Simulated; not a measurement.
# TiPd2 (I4/mmm): notebook, part 2 of 2

Earlier steps stand in the parts before.

## (4) Single point, LDA, 14.75 Å³/atom (volume scaled by 0.94)

File input.yaml:

```yaml
crystal:
  lattice:
    - [-1.6039723352, 1.6039723352, 4.2986520886]
    - [1.6039723352, -1.6039723352, 4.2986520886]
    - [1.6039723352, 1.6039723352, -4.2986520886]
  atoms:
    - { symbol: Pd, position: [0.343135, 0.343135, 0.0] }
    - { symbol: Pd, position: [0.656865, 0.656865, 0.0] }
    - { symbol: Ti, position: [0.0, 0.0, 0.0] }
hamiltonian:
  xc: lda
  pseudopotentials: { kind: paw }
kpoints:
  mp_grid: { grid: [11, 11, 11] }
scf:
  occupations: { method: fermi_dirac, width: 0.05 }
output:
  forces: true
  stress: true
  eigenvalues: true
```

Run with:

```sh
$ dft run input.yaml --threads 2 --pin off --max-ram 5632MiB --backend cpu --events-out ev --progress --plain --runs-dir out
```

Run time: 2.5 s. Hardware: 2 threads of AMD EPYC 7R43 (Zen 3), shared host; peak memory 0.47 GiB.

Results (log left out):

```
Free energy            : -16141.4358 eV
Pressure               : -3.3 GPa
Largest force          : 0.028 eV/Å
Band gap on the k mesh : none (metal or under the smearing width)
```

Caveat: the PAW data sets come from PBE, with cores solved anew for the run's functional, which leaves a small shift of forces and pressure.

## (5) Single point, LDA, 15.06 Å³/atom (volume scaled by 0.96)

input.yaml, as its differences from that of step 4:

```diff
@@ -2,5 +2,5 @@
   lattice:
-    - [-1.6039723352, 1.6039723352, 4.2986520886]
-    - [1.6039723352, -1.6039723352, 4.2986520886]
-    - [1.6039723352, 1.6039723352, -4.2986520886]
+    - [-1.6152682872, 1.6152682872, 4.3289252838]
+    - [1.6152682872, -1.6152682872, 4.3289252838]
+    - [1.6152682872, 1.6152682872, -4.3289252838]
   atoms:
```

Run with:

```sh
$ dft run input.yaml --threads 2 --pin off --max-ram 5632MiB --backend cpu --events-out ev --progress --plain --runs-dir out
```

Wall time 2.5 s (2 threads of AMD EPYC 7R43 (Zen 3), shared host); peak memory 0.47 GiB.

The run converged. Its results:

```
Free energy            : -16141.4054 eV
Pressure               : -7.0 GPa
Largest force          : 0.033 eV/Å
Band gap on the k mesh : none (metal or under the smearing width)
```

Caveat: the PAW data sets come from PBE, with cores solved anew for the run's functional, which leaves a small shift of forces and pressure.

## (6) Single point, LDA, 15.37 Å³/atom (volume scaled by 0.98)

input.yaml, as its differences from that of step 5:

```diff
@@ -2,5 +2,5 @@
   lattice:
-    - [-1.6152682872, 1.6152682872, 4.3289252838]
-    - [1.6152682872, -1.6152682872, 4.3289252838]
-    - [1.6152682872, 1.6152682872, -4.3289252838]
+    - [-1.6264084206, 1.6264084206, 4.3587808844]
+    - [1.6264084206, -1.6264084206, 4.3587808844]
+    - [1.6264084206, 1.6264084206, -4.3587808844]
   atoms:
```

Potentials or basis: built-in PAW.

Run with:

```sh
$ dft run input.yaml --threads 2 --pin off --max-ram 5632MiB --backend cpu --events-out ev --progress --plain --runs-dir out
```

It took 2.7 s on 2 threads of AMD EPYC 7R43 (Zen 3), shared host; peak memory 0.48 GiB.

The run converged. Its results:

```
Free energy            : -16141.3542 eV
Pressure               : -10.3 GPa
Largest force          : 0.092 eV/Å
Band gap on the k mesh : none (metal or under the smearing width)
```

Caveat: the PAW data sets come from PBE, with cores solved anew for the run's functional, which leaves a small shift of forces and pressure.

## (7) Single point, LDA, 15.69 Å³/atom

input.yaml, as its differences from that of step 6:

```diff
@@ -2,5 +2,5 @@
   lattice:
-    - [-1.6264084206, 1.6264084206, 4.3587808844]
-    - [1.6264084206, -1.6264084206, 4.3587808844]
-    - [1.6264084206, 1.6264084206, -4.3587808844]
+    - [-1.637398, 1.637398, 4.388233]
+    - [1.637398, -1.637398, 4.388233]
+    - [1.637398, 1.637398, -4.388233]
   atoms:
@@ -20 +20,5 @@
   eigenvalues: true
+  write_density: true
+  write_potential: true
+  elf: true
+  volumetric_format: npy
```

Run with:

```sh
$ dft run input.yaml --threads 2 --pin off --max-ram 5632MiB --backend cpu --events-out ev --progress --plain --runs-dir out
```

Wall time 4.1 s (2 threads of AMD EPYC 7R43 (Zen 3), shared host); peak memory 0.48 GiB.

Results (log left out):

| Property | Result |
| --- | --- |
| Free energy | -16141.2848 eV |
| Pressure | -13.2 GPa |
| Largest force | 0.146 eV/Å |
| Band gap on the k mesh | none (metal or under the smearing width) |

Caveat: the PAW data sets come from PBE, with cores solved anew for the run's functional, which leaves a small shift of forces and pressure.

## (8) Single point, LDA, 16.00 Å³/atom (volume scaled by 1.02)

input.yaml, as its differences from that of step 7:

```diff
@@ -2,5 +2,5 @@
   lattice:
-    - [-1.637398, 1.637398, 4.388233]
-    - [1.637398, -1.637398, 4.388233]
-    - [1.637398, 1.637398, -4.388233]
+    - [-1.6482420114, 1.6482420114, 4.4172949926]
+    - [1.6482420114, -1.6482420114, 4.4172949926]
+    - [1.6482420114, 1.6482420114, -4.4172949926]
   atoms:
@@ -20,5 +20 @@
   eigenvalues: true
-  write_density: true
-  write_potential: true
-  elf: true
-  volumetric_format: npy
```

Run with:

```sh
$ dft run input.yaml --threads 2 --pin off --max-ram 5632MiB --backend cpu --events-out ev --progress --plain --runs-dir out
```

It took 2.8 s on 2 threads of AMD EPYC 7R43 (Zen 3), shared host; peak memory 0.47 GiB.

Results (log left out):

| Quantity | Value |
| --- | --- |
| Free energy | -16141.1993 eV |
| Pressure | -15.8 GPa |
| Largest force | 0.198 eV/Å |
| Band gap on the k mesh | none (metal or under the smearing width) |

Caveat: the PAW data sets come from PBE, with cores solved anew for the run's functional, which leaves a small shift of forces and pressure.

## (9) Single point, LDA, 16.31 Å³/atom (volume scaled by 1.04)

input.yaml, as its differences from that of step 8:

```diff
@@ -2,5 +2,5 @@
   lattice:
-    - [-1.6482420114, 1.6482420114, 4.4172949926]
-    - [1.6482420114, -1.6482420114, 4.4172949926]
-    - [1.6482420114, 1.6482420114, -4.4172949926]
+    - [-1.6589451815, 1.6589451815, 4.4459795301]
+    - [1.6589451815, -1.6589451815, 4.4459795301]
+    - [1.6589451815, 1.6589451815, -4.4459795301]
   atoms:
```

Potentials or basis: built-in PAW.

Run with:

```sh
$ dft run input.yaml --threads 2 --pin off --max-ram 5632MiB --backend cpu --events-out ev --progress --plain --runs-dir out
```

It took 2.8 s on 2 threads of AMD EPYC 7R43 (Zen 3), shared host; peak memory 0.45 GiB.

It converged, with:

* Free energy: -16141.0997 eV
* Pressure: -18.1 GPa
* Largest force: 0.246 eV/Å
* Band gap on the k mesh: none (metal or under the smearing width)

Caveat: the PAW data sets come from PBE, with cores solved anew for the run's functional, which leaves a small shift of forces and pressure.

## (10) Single point, LDA, 16.63 Å³/atom (volume scaled by 1.06)

input.yaml, as its differences from that of step 9:

```diff
@@ -2,5 +2,5 @@
   lattice:
-    - [-1.6589451815, 1.6589451815, 4.4459795301]
-    - [1.6589451815, -1.6589451815, 4.4459795301]
-    - [1.6589451815, 1.6589451815, -4.4459795301]
+    - [-1.6695119962, 1.6695119962, 4.4742986346]
+    - [1.6695119962, -1.6695119962, 4.4742986346]
+    - [1.6695119962, 1.6695119962, -4.4742986346]
   atoms:
```

Run with:

```sh
$ dft run input.yaml --threads 2 --pin off --max-ram 5632MiB --backend cpu --events-out ev --progress --plain --runs-dir out
```

It took 2.8 s on 2 threads of AMD EPYC 7R43 (Zen 3), shared host; peak memory 0.47 GiB.

Results (log left out):

```
Free energy            : -16140.9878 eV
Pressure               : -20.0 GPa
Largest force          : 0.292 eV/Å
Band gap on the k mesh : none (metal or under the smearing width)
```

Caveat: the PAW data sets come from PBE, with cores solved anew for the run's functional, which leaves a small shift of forces and pressure.

## (11) Equation of state, LDA

No new run: the results of the series are fitted here.

Results:

| Property | Result |
| --- | --- |
| Equilibrium volume | 14.50 Å³/atom (rough: see the caveat) |
| Bulk modulus at fixed shape and positions | 204 GPa (rough) |

Energy against volume, from the lowest point:
| volume (Å³/atom) | energy (meV/atom) |
| --- | --- |
| 14.746 | 0.00 |
| 15.059 | 10.15 |
| 15.373 | 27.20 |
| 15.687 | 50.34 |
| 16.001 | 78.83 |
| 16.314 | 112.02 |
| 16.628 | 149.35 |

Caveat: the minimum lies near or beyond the end of the volumes run; the cell was scaled at fixed shape and fractional positions, which overstates the stiffness of a crystal with free parameters, most of all of layers and chains.

## (12) Summary

```csv
task,level,k mesh,atoms under strain,gap on the mesh (eV)
phonons,PBEsol,10 × 10 × 10,-,none
elastic constants,PBEsol,10 × 10 × 10,clamped,none
equation of state,LDA,11 × 11 × 11,-,-
```

Alike in all rows: potentials or basis built-in PAW; no spin polarisation; cell as given; cutoff (eV) 420; smearing fermi-dirac 0.05 eV.

Caveats: the PAW data sets come from PBE, with cores solved anew for the run's functional, which leaves a small shift of forces and pressure (some runs); the cell is more than 3 GPa from zero pressure, which shifts response properties (some runs); the elastic tensor has a negative eigenvalue, so either the cell is unstable as it stands or the mesh is too thin (some runs); the minimum lies near or beyond the end of the volumes run (some runs); the cell was scaled at fixed shape and fractional positions, which overstates the stiffness of a crystal with free parameters, most of all of layers and chains (some runs).

Absolute energies hang on the potentials; compare differences alone.
